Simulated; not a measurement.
All numbers below come from an electronic-structure code, DFT PBE, scalar-relativistic, plane waves, PAW.

Settings: cutoff 420 eV, Γ-centred mesh 6×6×10 on the computed 3-atom cell, Gaussian smearing of 0.02 eV; no spin polarisation.

```
CELL_PARAMETERS angstrom
3.80445 -3.10696 0.02037
3.80445 3.10696 0.02037
-1.36266 0.00000 3.11855
ATOMIC_POSITIONS crystal
Cs 0.39516 0.60484 0.00000
H 0.85210 0.14790 0.00000
S 0.88474 0.11526 0.50000
```

**Question.** Is this geometry at equilibrium? Which atom feels the largest force?

**Answer.** It isn't. Atom 1 (Cs) feels (0.00, 0.26, 0.00) eV/Å, 0.262 eV/Å in size.

**Question.** Give all forces and the stress.

**Answer.**
```
atom Fx Fy Fz
 Cs1  0.000   0.262  0.000
  H2  0.000  -0.082  0.000
  S3  0.000  -0.180  0.000
```
Stress (GPa, compression positive):
```
1.13 0.00 0.41
0.00 1.73 0.00
0.41 0.00 0.99
```

The PBE single point behind this (3 atoms in its input) took 18 s (wall time) on one thread (processor not recorded). The program was a development build.
